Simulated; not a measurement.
A sound run on NiPt (P4/mmm), start Ni1↑ Ni2↓ Pt3↑ Pt4↓ (DFT, LDA, PAW with the program's default frozen-core files, scalar-relativistic):

```yaml
crystal:
  lattice:
    - [0.0, 2.7099397941, 3.57832]
    - [2.7099397941, 0.0, 0.0]
    - [0.0, 2.7099397941, -3.57832]
  atoms:
    - { symbol: Ni, position: [0.5, 0.5, 0.0], spin: 0.5 }
    - { symbol: Ni, position: [0.0, 0.5, 0.5], spin: -0.5 }
    - { symbol: Pt, position: [0.0, 0.0, 0.0], spin: 0.2 }
    - { symbol: Pt, position: [0.5, 0.0, 0.5], spin: -0.2 }
magnetization:
  spin_polarized: true
kpoints:
  mp_grid: { grid: [6, 10, 6] }
scf:
  occupations: { method: fermi_dirac, width: 0.1 }
  lower_state_search: "off"
hamiltonian:
  xc: lda
  pseudopotentials: { kind: paw }
output:
  forces: true
  stress: true
  eigenvalues: true
  populations: true
  write_density: true
  write_potential: true
  elf: true
  volumetric_format: npy
```

It converged in 20 iterations. The moments died out: the run ends unmagnetised. Pressure -12.86 GPa.

The input is then changed, output keys apart:

```diff
+  mixing: { preconditioner: kerker, algorithm: msr1, beta: 0.05, ndim: 2 }
```

Problem. What happens?

Solution. The calculation finished and met its thresholds. Free energy -36037.0366 eV against -36037.0366 eV, cell moment 0.00 μB, pressure -12.86 GPa. The change did no harm here: the energy is that of the sound run to 1 meV per atom.
```
Engine: dft
Pseudopotentials: kind: paw
Pseudopotential: Ni, paw, valence charge 18, recommended cutoff 420 eV (normal), Ni.paw
Pseudopotential: Pt, paw, valence charge 18, recommended cutoff 420 eV (normal), Pt.paw
Functional definition: SPW92
  exchange = slater_x
  correlation = pw_c
Crystal: 4 atoms, lattice volume = 52.557 Å³
Basis set: ecut = 420 eV, 1031 PW (Γ)
Bands: 45, of which v1, the nominal top of the filled ones, is band 36 counted from 1 (35 counted from 0)
Symmetry: 4 space group operations
Space group: P2/m (ITA 10), of the structure as read, at distance tolerance 3.7e-5 Å
Magnetic group: BNS 10.47 (UNI 54), of the structure as read, at distance tolerance 3.7e-5 Å
k-points: 120 of 360
Non-local potential: Ni, projectors of the file, l = 0: 3, l = 1: 2, l = 2: 3, l = 3: 1
Non-local potential: Pt, projectors of the file, l = 0: 3, l = 1: 2, l = 2: 2, l = 3: 1
PAW form: soft (Blöchl's): semilocal exchange-correlation on the pseudo side does not see the compensation charge
PAW frozen core: Ni, regenerated for the run's functional, and the local potential with it (the file was generated under x = pbe(κ = 0.804, μ = 0.2195149727645171), c = pbe(β = 0.06672455060314922))
[...]
  max |Σ_I F_I| component: 0.00e0 eV/Å
--- Stress (GPa, compression-positive) ---
      -12.805221       0.000000       0.000000
        0.000000     -13.386785      -0.000000
        0.000000      -0.000000     -12.393539
  P = ⅓ Tr σ = -12.8618 GPa (-128.618 kbar)
--- Band table (eV; the first three rows and the last of 240) ---
  k-point 0 ↑: bands = ["-81.7067", "-81.7029", "-78.2001", "-78.1846", "-42.5853", "-42.5822", "-42.5360", "-42.4911", "-42.4890", "-42.4870", "-32.4999", "-32.2566", "-32.2370", "-32.1809", "-32.1766", "-32.1501", "10.7378", "13.9753", "14.2543", "14.4212", "14.4929", "17.1140", "17.5712", "17.5727", "17.5967", "17.5975", "18.5842", "18.6945", "19.0826", "19.6719", "20.0747", "20.1232", "20.1511 …
  k-point 1 ↑: bands = ["-81.7064", "-81.7032", "-78.1990", "-78.1856", "-42.5849", "-42.5823", "-42.5328", "-42.4920", "-42.4908", "-42.4873", "-32.4792", "-32.2557", "-32.2388", "-32.2029", "-32.1749", "-32.1519", "11.0136", "14.0569", "14.2828", "14.5387", "14.6587", "17.2456", "17.4370", "17.5162", "17.6681", "17.6745", "18.5913", "18.6329", "18.9515", "19.0515", "19.2035", "19.6260", "20.1150 …
  k-point 2 ↑: bands = ["-81.7057", "-81.7038", "-78.1962", "-78.1885", "-42.5841", "-42.5825", "-42.5240", "-42.5005", "-42.4901", "-42.4880", "-32.4221", "-32.2627", "-32.2529", "-32.2432", "-32.1701", "-32.1569", "11.7878", "13.7214", "14.7195", "14.7938", "15.1999", "16.9293", "17.1964", "17.3407", "17.5398", "17.8088", "18.0072", "18.4665", "18.6431", "18.6886", "19.0234", "19.0916", "19.5544 …
  k-point 119 ↓: bands = ["-81.7029", "-81.6994", "-78.1846", "-78.1694", "-42.5822", "-42.5756", "-42.5381", "-42.5333", "-42.5312", "-42.4849", "-32.4955", "-32.4680", "-32.4635", "-32.2370", "-32.1982", "-32.1544", "13.6979", "13.9771", "14.2492", "15.2534", "15.2555", "15.3667", "17.1147", "17.5693", "17.5716", "18.6963", "20.0739", "20.1215", "20.1533", "20.1833", "20.1874", "20.4017", "20.55 …
--- Löwdin populations: 4 sites ---
  site symbol       q [e]    m [muB]
     0     Ni     17.6638     0.0000
     1     Ni     17.6638    -0.0000
     2     Pt     17.9691     0.0000
     3     Pt     17.9691    -0.0000
  spilling = 0.010197 (of n_electrons = 72.000000)
```

Time and hardware: of two timed runs behind this (inputs of 4 atoms), the shorter took 23 s of wall time and the longer 1.9 min, on 2 threads of Arm Neoverse V2. Launch command: `dft run input.yaml --threads 2 --pin off --max-ram 6144MiB --backend cpu --events-out ev --progress --plain --runs-dir out`. The hosts were shared, so the times are rough. The program was a development build.
